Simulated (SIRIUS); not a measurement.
# LiBr under changes of volume

One of the cells (20.812 Å³/atom); the others are scaled copies at fixed shape and fractional positions:

```
CELL_PARAMETERS angstrom
0.00000 2.75065 2.75065
2.75065 0.00000 2.75065
2.75065 2.75065 0.00000
ATOMIC_POSITIONS crystal
Br 0.50000 0.50000 0.50000
Li 0.00000 0.00000 0.00000
```

| Property | Result |
| --- | --- |
| Program | SIRIUS 7.12.0 |
| Functional | LDA |
| Potentials or basis | all-electron FP-LAPW |
| Cutoff | 167 eV |
| Basis | apw+lo standard |
| k mesh | 8 × 8 × 8 |
| Occupations | fermi-dirac, width 0.05 eV |
| Spin | no spin polarisation |

```csv
volume (Å³/atom),energy over the lowest point (meV/atom),gap on the mesh (eV)
19.563,0.00,4.93
19.979,4.21,4.83
20.395,9.75,4.73
20.812,16.48,4.64
21.228,24.26,4.56
21.644,32.89,4.48
22.060,?,?
```

Question: What does the run at 22.060 Å³/atom give?

Answer: Energy over the lowest point 42.43 meV/atom; gap on the mesh 4.40 eV.

Worked out: A Birch-Murnaghan fit of order 3 (a polynomial in V^(-2/3)) to the other rows has no minimum within the range. It gives 42.32 meV/atom at 22.060 Å³/atom, against the run's 42.43. A straight line through the other rows of the gap, of slope -4.45 eV per unit of ln V (its deformation potential), extrapolates to 4.39 eV, against the run's 4.40.

Energies are extrapolated to zero smearing.

Spin-orbit coupling on Br is left out.

Timing: 7 timed runs behind this (LDA equation of state; inputs of 2 atoms) took 28 to 31 s of wall time each (median 29 s), on one thread of Arm Neoverse V2. The hosts were shared with other jobs, which can slow a run.
